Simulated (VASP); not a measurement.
# CuO (Tenorite) (C2/c) in VASP: notebook, part 2 of 2

VASP 6.6.1.

**3. Single point, PBE**

File INCAR:

```
ALGO = Normal
EDIFF = 1E-6
ENCUT = 520
GGA = PE
ISIF = 2
ISMEAR = 0
LASPH = T
LCHARG = F
LREAL = F
LWAVE = F
NELM = 100
PREC = Accurate
SIGMA = 0.012
```

File KPOINTS:

```
k-points
0
Gamma
  10 10 5
```

File POSCAR:

```
CuO
1.0
    2.3418500000     -1.7113000000      0.0000000000
    2.3418500000      1.7113000000      0.0000000000
   -0.8500274268      0.0000000000      5.0578693947
Cu O
2 2
Direct
    0.5000000000      0.0000000000      0.5000000000
    0.0000000000      0.5000000000      0.0000000000
    0.4184000000      0.5816000000      0.7500000000
    0.5816000000      0.4184000000      0.2500000000
```

Potentials or basis: VASP PAW PBE potentials, release 64 (Cu, O).

Started as:

```bash
$ cat potpaw_PBE.64/Cu/POTCAR potpaw_PBE.64/O/POTCAR > POTCAR
$ mpirun -np 1 vasp_std > vasp.out
```

OUTCAR:

```text
EDIFF = 1E-6
   ENCUT = 520
   GGA = PE
   ISIF = 2
   ISMEAR = 0
   LASPH = T
   LREAL = F
   NELM = 100
   PREC = Accurate

 ion  position               nearest neighbor table
   1  0.500  0.000  0.500-   3 1.95   4 1.95   4 1.96   3 1.96
   2  0.000  0.500  0.000-   4 1.95   3 1.95   4 1.96   3 1.96
   3  0.418  0.582  0.750-   2 1.95   1 1.95   2 1.96   1 1.96
   4  0.582  0.418  0.250-   1 1.95   2 1.95   2 1.96   1 1.96

  LATTYP: Found a base centered monoclinic cell.
 ALAT       =     4.6837000000
 B/A-ratio  =     0.7307470589
 C/A-ratio  =     1.0950317057
 COS(beta)  =    -0.1657361228

  Lattice vectors:

 A1 = (   2.3418500000,  -1.7113000000,   0.0000000000)
 A2 = (   2.3418500000,   1.7113000000,   0.0000000000)
 A3 = (  -0.8500274268,   0.0000000000,   5.0578693947)

Analysis of symmetry for initial positions (statically):
=====================================================================
 Subroutine PRICEL returns:
 Original cell was already a primitive cell.

 Routine SETGRP: Setting up the symmetry group for a
 base centered monoclinic supercell.

 Subroutine GETGRP returns: Found  4 space group operations
 (whereof  2 operations were pure point group operations)
 out of a pool of  4 trial point group operations.

The static configuration has the point symmetry S_2 .
 The point group associated with its full space group is C_2h.

Analysis of symmetry for dynamics (positions and initial velocities):
=====================================================================
 Subroutine PRICEL returns:
 Original cell was already a primitive cell.

 Routine SETGRP: Setting up the symmetry group for a
 base centered monoclinic supercell.

 Subroutine GETGRP returns: Found  4 space group operations
 (whereof  2 operations were pure point group operations)
 out of a pool of  4 trial point group operations.

The dynamic configuration has the point symmetry S_2 .
 The point group associated with its full space group is C_2h.

 Subroutine INISYM returns: Found  4 space group operations
 (whereof  2 operations are pure point group operations),
 and found     1 'primitive' translations

----------------------------------------------------------------------------------------

                                     Primitive cell

  volume of cell :      40.5399

  direct lattice vectors                    reciprocal lattice vectors
     2.341850000 -1.711300000  0.000000000     0.213506416 -0.292175539  0.035881968
     2.341850000  1.711300000  0.000000000     0.213506416  0.292175539  0.035881968
    -0.850027427  0.000000000  5.057869395     0.000000000  0.000000000  0.197711709

  length of vectors
     2.900484289  2.900484289  5.128800000     0.363646877  0.363646877  0.197711709

  position of ions in fractional coordinates (direct lattice)
     0.500000000  0.000000000  0.500000000
     0.000000000  0.500000000  0.000000000
     0.418400000  0.581600000  0.750000000
     0.581600000  0.418400000  0.250000000

  ion indices of the primitive-cell ions
   primitive index   ion index
                 1           1
                 2           2
                 3           3
                 4           4

----------------------------------------------------------------------------------------

 KPOINTS: k-points

Automatic generation of k-mesh.
 Grid dimensions read from file:
 generate k-points for:   10   10    5

 Generating k-lattice:

  Cartesian coordinates                     Fractional coordinates (reciprocal lattice)
     0.021350642 -0.029217554  0.003588197     0.100000000  0.000000000  0.000000000
     0.021350642  0.029217554  0.003588197     0.000000000  0.100000000  0.000000000
     0.000000000  0.000000000  0.039542342     0.000000000  0.000000000  0.200000000

  Length of vectors
     0.036364688  0.036364688  0.039542342

  Shift w.r.t. Gamma in fractional coordinates (k-lattice)
     0.000000000  0.000000000  0.000000000

 Subroutine IBZKPT returns following result:
 ===========================================

 Found    141 irreducible k-points:

 Following reciprocal coordinates:
            Coordinates               Weight
  0.000000  0.000000  0.000000      1.000000
  0.100000 -0.000000  0.000000      4.000000
  0.200000 -0.000000  0.000000      4.000000
  0.300000 -0.000000  0.000000      4.000000
  0.400000 -0.000000  0.000000      4.000000
  0.500000 -0.000000  0.000000      2.000000
[... 16 lines left out ...]
  0.300000  0.300000  0.000000      2.000000
  0.400000  0.300000  0.000000      4.000000
 [... further k-points ...]
   k-points           NKPTS =    141   k-points in BZ     NKDIM =    141   number of bands    NBANDS=     21
   number of dos      NEDOS =    301   number of ions     NIONS =      4
   total plane-waves  NPLWV =  23040
   dimension x,y,z NGX =    24 NGY =   24 NGZ =   40
   dimension x,y,z NGXF=    48 NGYF=   48 NGZF=   80
   ions per type =               2   2
   NGX,Y,Z   is equivalent  to a cutoff of  13.76, 13.76, 12.97 a.u.
   NGXF,Y,Z  is equivalent  to a cutoff of  27.51, 27.51, 25.93 a.u.
 SYSTEM =  unknown system
   PREC   = accura    normal or accurate (medium, high low for compatibility)
   ISTART =      0    job   : 0-new  1-cont  2-samecut
   ICHARG =      2    charge: 1-file 2-atom 10-const
   ISPIN  =      1    spin polarized calculation?
   LNONCOLLINEAR =      F non collinear calculations
   LSORBIT =      F    spin-orbit coupling
   LASPH  =      T    aspherical Exc in radial PAW
   ENCUT  =  520.0 eV  38.22 Ry    6.18 a.u.   5.39  5.39  9.54*2*pi/ulx,y,z
   NELM   =    100;   NELMIN=  2; NELMDL= -5     # of ELM steps
   EDIFF  = 0.1E-05   stopping-criterion for ELM
[... 8 lines left out ...]
   TEBEG  =    0.0;   TEEND  =   0.0 temperature during run
   PSTRESS=    0.0 pullay stress
   NELECT =      34.0000    total number of electrons
   NUPDOWN=      -1.0000    fix difference up-down
   EMIN   =  10.00;   EMAX   =-10.00  energy-range for DOS
   EFERMI =   0.00;   METHOD = LEGACY
   ISMEAR =     0;   SIGMA  =   0.01  broadening in eV -4-tet -1-fermi 0-gaus
   EFERMI_NEDOS =   21; number of points for ismear=-14 and -15
   IALGO  =     38    algorithm
   IMIX   =      4    mixing-type and parameters
     AMIX     =   0.40;   BMIX     =  1.00
     AMIX_MAG =   1.60;   BMIX_MAG =  1.00
  volume/ion in A,a.u.               =      10.13        68.39
  Fermi-wavevector in a.u.,A,eV,Ry     =   1.543856  2.917465 32.429379  2.383492
  Thomas-Fermi vector in A             =   2.649460
   LORBIT       =      0    0 simple, 1 ext, 2 COOP (PROOUT), +10 PAW based schemes
   GGA     = PE    functional components
   LHFCALC =     F    Hartree Fock is set to
   AEXX    =    0.0000 exact exchange contribution
   IVDW    =     0    specifies the selected vdW correction
   LEPSILON=     F    determine dielectric tensor
   LRPA    =     F    only Hartree local field effects (RPA)
 non-spin polarized calculation
 Gauss-broadening in eV      SIGMA  =   0.01
  energy-cutoff  :      520.00
  volume of cell :       40.54
 maximum number of plane-waves:      1129
 NGX is ok and might be reduce to    24
   NGX = 11   NGY = 11   NGZ = 19

 number of electron      34.0000001 magnetization

 Free energy of the ion-electron system (eV)
  ---------------------------------------------------
  ext. energy  EPLUGINS =         0.00000000
  ---------------------------------------------------
  free energy    TOTEN  =       -19.52123279 eV

  energy without entropy =      -19.52107014  energy(sigma->0) =      -19.52115146

 E-fermi :   5.7136     XC(G=0): -11.9152

 val. band max:        5.7043897423   @ k =  -0.4000   0.2000   0.4000
 cond. band min:       5.7222435550   @ k =   0.5000   0.2000   0.4000
 fundamental gap:      0.0178538127
 Fermi energy:         5.7135565236

 k-point     1 :       0.0000    0.0000    0.0000
  band No.  band energies     occupation
      1     -14.2146      2.00000
      2     -12.8883      2.00000
      3      -2.4332      2.00000
      4       0.1583      2.00000
      5       0.5544      2.00000
      6       2.4023      2.00000
[... 550 lines left out ...]
      5       0.1812      2.00000
      6       0.3742      2.00000
[... 13 lines left out ...]
     20      12.2238      0.00000
     21      14.7108      0.00000

 [... further k-points ...]

------------------------ aborting loop because EDIFF is reached ----------------------------------------

  FORCE on cell =-STRESS in cart. coord.  units (eV):
  Direction    XX          YY          ZZ          XY          YZ          ZX
  --------------------------------------------------------------------------------------
  -------------------------------------------------------------------------------------
  Total        1.5782196      1.7997341      1.3960509      0.0000000      0.0000000     -0.3455693
  in kB       62.3727923     71.1272636     55.1733071      0.0000000      0.0000000    -13.6572372
  external PRESSURE =      62.8911210 kB  Pullay stress =       0.0000000 kB

 VOLUME and BASIS-vectors are now :
 -----------------------------------------------------------------------------
  energy-cutoff  :      520.00
  volume of cell :       40.54
      direct lattice vectors                 reciprocal lattice vectors
     2.341850000 -1.711300000  0.000000000     0.213506416 -0.292175539  0.035881968
     2.341850000  1.711300000  0.000000000     0.213506416  0.292175539  0.035881968
    -0.850027427  0.000000000  5.057869395     0.000000000  0.000000000  0.197711709

 POSITION                                       TOTAL-FORCE (eV/Angst)
 -----------------------------------------------------------------------------------
      0.74591     -0.85565      2.52893         0.000000      0.000000     -0.000000
      1.17092      0.85565      0.00000         0.000000      0.000000     -0.000000
      1.70433      0.27928      3.79340        -0.000000     -0.218939     -0.000000
      2.12934     -0.27928      1.26447         0.000000      0.218939      0.000000
 -----------------------------------------------------------------------------------
    total drift:                                0.000000      0.000000     -0.000000

  FREE ENERGIE OF THE ION-ELECTRON SYSTEM (eV)
  ---------------------------------------------------
  free  energy   TOTEN  =       -19.5212327875 eV

  energy  without entropy=      -19.5210701422  energy(sigma->0) =      -19.52115146
```

stdout:

```text
POSCAR found type information on POSCAR CuO
 POSCAR found :  2 types and       4 ions
 scaLAPACK will be used
 LDA part: xc-table for (Slater+PW92), standard interpolation
 POSCAR, INCAR and KPOINTS ok, starting setup
 FFT: planning ... GRIDC
 FFT: planning ... GRID_SOFT
 FFT: planning ... GRID
 WAVECAR not read
 entering main loop
```

It took 43 s on 1 thread of Intel Xeon 6975P-C (Granite Rapids), shared host; peak memory 0.23 GiB.

What came out:

```
Free energy            : -19.5212 eV
Pressure               : 6.3 GPa
Largest force          : 0.219 eV/Å
Band gap on the k mesh : none (metal or under the smearing width)
```

Forces on the atoms (eV/Å):
```
Cu   0.000  0.000  0.000
Cu   0.000  0.000  0.000
O    0.000 -0.219  0.000
O    0.000  0.219  0.000
```

Levels at points of the mesh, in eV from the Fermi level:
```tsv
k point	band 13	band 14	band 15	band 16	band 17	band 18	band 19	band 20	band 21
(0.00, 0.00, 0.00)	-2.39	-2.22	-2.17	-1.67	0.22	0.95	1.73	6.05	8.18
(0.50, 0.00, 0.00)	-2.06	-1.60	-1.51	-1.42	0.01	0.26	4.89	6.34	6.97
(0.50, 0.50, 0.00)	-2.14	-2.13	-1.67	-1.22	-0.66	1.07	3.37	7.12	8.54
```

Caveat: the run has no spin polarisation; semilocal functionals often make such compounds metallic where correlation or magnetic order opens a gap, which also shifts bond lengths. With open d or f shells a metallic result of PBE can be an artefact of self-interaction; +U or a hybrid may open a gap.

**4. The reference run**

An earlier run on the cell as given: functional PBE; potentials or basis VASP PAW PBE potentials, release 64 (Cu, O); cutoff 520 eV; k mesh 10 × 10 × 5; occupations fermi-dirac, width 0.05 eV; no spin polarisation.

- Pressure: 6.4 GPa
- Largest force: 0.219 eV/Å
- Band gap on the k mesh: none (metal or under the smearing width)

**5. Summary**

| task | level | cell | k mesh | cutoff (eV) | smearing | ladder | gap on the mesh (eV) | pressure (GPa) | largest force (eV/Å) |
| --- | --- | --- | --- | --- | --- | --- | --- | --- | --- |
| relaxation of cell and atoms | PBEsol | relaxed | 8 × 8 × 4 | 600 | fermi-dirac 0.05 eV | gaps | none | 0.0 | 0.01 |
| single point | PBE | as given | 10 × 10 × 5 | 520 | gaussian 0.012 eV | - | none | 6.3 | 0.22 |
| single point | PBE | as given | 10 × 10 × 5 | 520 | fermi-dirac 0.05 eV | - | none | 6.4 | 0.22 |

Alike in all rows: potentials or basis VASP PAW PBE potentials, release 64 (Cu, O); no spin polarisation.

Caveats: the run has no spin polarisation; semilocal functionals often make such compounds metallic where correlation or magnetic order opens a gap, which also shifts bond lengths; the PAW data sets were made with another functional, which shifts forces and pressure a little (some runs).

Absolute energies hang on the potentials; compare differences alone.
